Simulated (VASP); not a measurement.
Crystal: LaTe.

```xyz
2
Lattice="0.0000 3.2180 3.2180 3.2180 0.0000 3.2180 3.2180 3.2180 0.0000" Properties=species:S:1:pos:R:3 pbc="T T T"
La    0.0000    0.0000    0.0000
Te    3.2180    3.2180    3.2180
```

- Program: VASP 6.6.1
- Task: relaxation of cell and atoms
- Functional: PBE
- Potentials or basis: VASP PAW PBE potentials, release 64 (La_GW, Te_GW)
- Cutoff: 680 eV
- k mesh: 7 × 7 × 7
- Occupations: fermi-dirac, width 0.05 eV
- Spin: no spin polarisation

At the start: pressure 1.3 GPa; volume 33.32 Å³/atom.

Task: How do energy, volume and symmetry change on relaxing?

Result: Over 3 steps the energy falls by 3.1 meV/atom and the volume is 34.09 Å³/atom (+2.3 %); space group Fm-3m (No. 225, to 0.05 Å).

Step by step:
| step | energy change (eV) | largest force (eV/Å) | pressure (GPa) | volume (Å³) |
| --- | --- | --- | --- | --- |
| 1 | 0.0000 | 0.0000 | 1.31 | 66.65 |
| 2 | -0.0030 | 0.0000 | -0.87 | 69.30 |
| 3 | -0.0061 | 0.0000 | -0.02 | 68.18 |

Final structure:
```
La Te
1.0
     0.00000    3.24243    3.24243
     3.24243    0.00000    3.24243
     3.24243    3.24243    0.00000
La Te
1 1
Direct
  0.00000 0.00000 0.00000
  0.50000 0.50000 0.50000
```

The PBE cell relaxation behind this (2 atoms in its input) needed 6.3 min on one MPI rank of AMD EPYC 7R43 (Zen 3). Command: `mpirun -np 1 vasp_std > vasp.out`. The host was shared, so the time is rough.
